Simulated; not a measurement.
Field gradients of K2Se with arsenic replacing Se from run to run

Cell of run 1: a supercell of K2Se (antifluorite type, Fm-3m) built from a structure deposited in the COD, with all atoms left at the host's positions.

Space group Fm-3m (No. 225); a = 15.3520 Å.

| site | Wyckoff | site symmetry | x | y | z |
| --- | --- | --- | --- | --- | --- |
| K1 | 32f | .3m | 0.1250 | 0.1250 | 0.1250 |
| K4 | 32f | .3m | 0.6250 | 0.3750 | 0.3750 |
| As | 4a | m-3m | 0.0000 | 0.0000 | 0.0000 |
| Se18 | 24d | m.mm | 0.2500 | 0.2500 | 0.0000 |
| Se24 | 4b | m-3m | 0.5000 | 0.5000 | 0.5000 |

One atom of each set is listed; the run and its k-mesh use a cell of 24 atoms with edges of 10.86, 10.86, 10.86 Å.

Relaxed positions (PBE, cell held):

K1 (0.1234, 0.1234, 0.1234)
K4 (0.6258, 0.3742, 0.3742)
As (0.0000, 0.0000, 0.0000)
Se18 (0.2500, 0.2500, 0.0000)
Se24 (0.5000, 0.5000, 0.5000)

All runs are DFT with the program (plane waves and PAW, scalar-relativistic unless spin–orbit coupling is named, Γ-centred meshes, Fermi–Dirac smearing where given) in this cell, at cell charge -1.

Run 1: PBE, atoms at the host's positions; 420 eV, 2×2×2 k-points, smearing 0.01 eV.
Run 2: PBE, atoms relaxed; 420 eV, 2×2×2 k-points, smearing 0.01 eV.
Run 3: r2SCAN, at the relaxed atoms; 500 eV, 2×2×2 k-points, smearing 0.01 eV.

```
run   K1 V_zz (η)  K4 V_zz (η)  Se18 V_zz (η)
  1  -0.61 (0.00)  0.14 (0.00)   -2.55 (0.27)
```

The results of the other runs, out of order. V_zz in 10²¹ V/m²; 3 of the 5 sets of like atoms are followed.

```json
{"result": "A", "K1 V_zz (η)": "-0.96 (0.00)", "K4 V_zz (η)": "0.22 (0.00)", "Se18 V_zz (η)": "-1.88 (0.13)"}
{"result": "B", "K1 V_zz (η)": "-0.87 (0.00)", "K4 V_zz (η)": "0.22 (0.00)", "Se18 V_zz (η)": "-1.89 (0.24)"}
```

Task: Which result belongs to which run?

Result: A is run 3, B is run 2. Taken one at a time, the positions of the atoms (as given or relaxed) move the tensors on these sites by up to 0.65 (largest principal value of the change, on Se18), the functional (r2SCAN with its higher cutoff) by 0.12 (Se18). The defect's own atom has next to no gradient in any run.

The defect repeats with the cell of 24 atoms, so it feels its images: sites between two images don't show the values beside a lone defect, and zeros or small values of η there can come from the images' arrangement. A uniform background compensates the cell's charge. The relaxation keeps the site symmetry m-3m of the start, so the impurity can't leave its site; a start off the site could end lower. In runs 1, 2, 3 the gap is small for the k-mesh or the smearing, and small gradients can still move by 0.1 × 10²¹ V/m² or more. In run 1 the atoms aren't at the calculated equilibrium (largest force 0.14 eV/Å).

Time and hardware: 3 timed runs behind this (inputs of 24 atoms) took 92 s to 3.3 min of wall time each, on one thread of Intel Xeon at 2.5 GHz (Skylake/Cascade Lake). Launch command: `dft run input.yaml --threads 1 --pin off --max-ram 3072MiB --backend cpu --events-out ev --progress --plain --runs-dir out`. The machines were shared with other jobs. The program was a development build.
